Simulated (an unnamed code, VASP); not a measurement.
BaH2: VASP beside the unnamed code

```
Ba H
1.0
     6.84280    0.00000    0.00000
     0.00000    4.17829    0.00000
     0.00000    0.00000    7.89076
Ba H
4 8
Direct
  0.76052 0.25000 0.38711
  0.23948 0.75000 0.61289
  0.26052 0.25000 0.11289
  0.73948 0.75000 0.88711
  0.52816 0.25000 0.68082
  0.47184 0.75000 0.31918
  0.02816 0.25000 0.81918
  0.97184 0.75000 0.18082
  0.35492 0.75000 0.92843
  0.64508 0.25000 0.07157
  0.85492 0.75000 0.57157
  0.14508 0.25000 0.42843
```

Alike in both runs: task single point; functional PBE; k mesh 4 × 4 × 2; occupations gaussian, width 0.1 eV; no spin polarisation.

```csv
,VASP,unnamed code
version,VASP 6.6.1,unnamed code
potentials or method,"VASP PAW PBE potentials, release 64 (Ba_sv, H)","scalar-relativistic, plane waves, PAW"
plane-wave cutoff (eV),520,420
valence electrons in the cell,48,48
```

```csv
,VASP,unnamed code,unnamed code less VASP
gap on the k mesh at the Fermi level (eV),3.01,3.03,+0.016
least direct gap on the mesh (eV),3.47,3.48,+0.008
pressure (GPa),-0.1,-0.5,-0.39
largest component of the traceless stress (GPa),0.08,0.09,+0.004
rms of the force components (eV/Å),0.009,0.012,+0.0028
```

Atom by atom the forces differ by 0.005 eV/Å (rms over components). With one functional, cell and mesh, what is left measures potentials, basis and numerics.

Caveats: spin-orbit coupling is left out, which moves the levels of the heavy elements. A k mesh can miss the band edges. As with any semilocal functional, this PBE gap is likely too small.

Run times:

|  | VASP | unnamed code |
| --- | --- | --- |
| wall time | not given | 9.1 s |
| run on | 1 core | 1 thread |
| processor | Intel Xeon 6975P-C (Granite Rapids) | Arm Neoverse V1 |
| launch command | `mpirun -np 1 vasp_std > vasp.out` | `dft run input.yaml --threads 1 --pin off --max-ram 2560MiB --backend cpu --events-out ev --progress --plain --runs-dir out` |

Each time is that of a single run on a host shared with other jobs, which can slow it. A time includes anything else that the run computed. The unnamed code was a development build. These times show the scale of the cost.
